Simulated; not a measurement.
# ZrCu: hydrostatic pressure series

The calculation used DFT PBEsol, scalar-relativistic, plane waves, PAW. (420 eV cutoff, 14×14×14 k-mesh, Gaussian smearing of 0.10 eV, no spin polarisation)

Reference structure (relaxed):

```xyz
2
Lattice="3.2251 0.0000 0.0000 0.0000 3.2251 0.0000 0.0000 0.0000 3.2251" Properties=species:S:1:pos:R:3 pbc="T T T"
Zr    1.6125    1.6125    1.6125
Cu    0.0000    0.0000    0.0000
```

Cell and atoms are relaxed at each pressure within the symmetry of the start, at zero temperature, so transitions that lower the symmetry aren't seen. The k-mesh given is that at zero pressure and may differ at others. a, b and c are the lengths of the cell vectors above. ΔH is E + PV over the energy at zero pressure.

| P (GPa) | V (Å³/atom) | V/V0 | a (Å) | b (Å) | c (Å) | ΔH (eV/atom) |
| --- | --- | --- | --- | --- | --- | --- |
| -3 | 17.18 | 1.024 | 3.251 | 3.251 | 3.251 | -0.318 |
| 0 | 16.77 | 1.000 | 3.225 | 3.225 | 3.225 | 0.000 |
| 3 | 16.41 | 0.978 | 3.202 | 3.202 | 3.202 | 0.311 |
| 8 | 15.88 | 0.947 | 3.167 | 3.167 | 3.167 | 0.814 |
| 15 | 15.27 | 0.910 | 3.126 | 3.126 | 3.126 | 1.494 |
| 30 | 14.25 | 0.849 | 3.054 | 3.054 | 3.054 | 2.873 |
| 60 | 12.86 | 0.767 | 2.952 | 2.952 | 2.952 | 5.401 |

Timing: 7 of the runs behind this (inputs of 2 atoms) needed 6.4 to 26 s of wall time each (median 7.5 s), on one thread (processor not recorded). Among them: PBEsol cell relaxation, 26 s. The program was a development build.
